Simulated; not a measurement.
Simulated. Plane-wave DFT: an element X is put into a periodic supercell of the crystal below and the atoms relax. X is one of the candidates, and is told by the neutral defect's formation energy over the elements (uncorrected), its moments where the run had spin, and its relaxed neighbours, eight at most.

```
cell
1.0
     3.1302    0.0000    0.0000
    -1.5651    2.7108    0.0000
     0.0000    0.0000    5.0180
Al N
2 2
Direct
  0.6667 0.3333 0.4992
  0.3333 0.6667 0.9992
  0.6667 0.3333 0.8808
  0.3333 0.6667 0.3808
```

- host atoms in supercell: 36
- functional: PBE
- wave cutoff: 420 eV
- k mesh: 2, 2, 2
- k shift: 0.5, 0.5, 0.5 mesh steps
- gaussian smearing: 0.02 eV
- start displacement: 0 angstrom
- electrons started on: no chosen atoms
- candidate elements: S, Ti, Fe, Se, Hf, Pb
- found formation energy: 6.956 eV
- found moment change of cell: 1 muB
- found absolute moment of cell: 1.09 muB
- found largest move from host sites: 0.457 angstrom
- found added atom moment: 0.1 muB

| supercell vector | supercell times a (host cell vectors) | supercell times b (host cell vectors) | supercell times c (host cell vectors) |
| --- | --- | --- | --- |
| A | 1 | -1 | -1 |
| B | -2 | -1 | -1 |
| C | 1 | 2 | -1 |

| change element | change kind | change place a (host cell vectors) | change place b (host cell vectors) | change place c (host cell vectors) |
| --- | --- | --- | --- | --- |
| X | on Al | 0.6667 | 1.3333 | -1.5008 |

```
found neighbour element  found neighbour distance (angstrom)
                      N                                2.218
                      N                                2.218
                      N                                2.218
                      N                                2.291
```

Problem. Which element is X?

Solution. Pb.

Caveats: the atoms kept the symmetry of the start, so a distorted state could lie lower; the supercell is small.

Timing: 5 timed runs behind this took 1.1 to 43 s of wall time each (median 2.3 s), on 8 threads of Arm Neoverse V1. Of these: PBE cell relaxation (4 atoms), 1.8 s; PBE single point (36 atoms), 2.3 s; PBE phonon run, 6.9 s; PBE relaxation (36 atoms), 43 s. Launch command: `dft run input.yaml --threads 8 --pin off --max-ram 16384MiB --backend cpu --events-out ev --progress --plain --runs-dir out`. This isn't a like-for-like benchmark. The machines were shared with other jobs. The program was a development build.
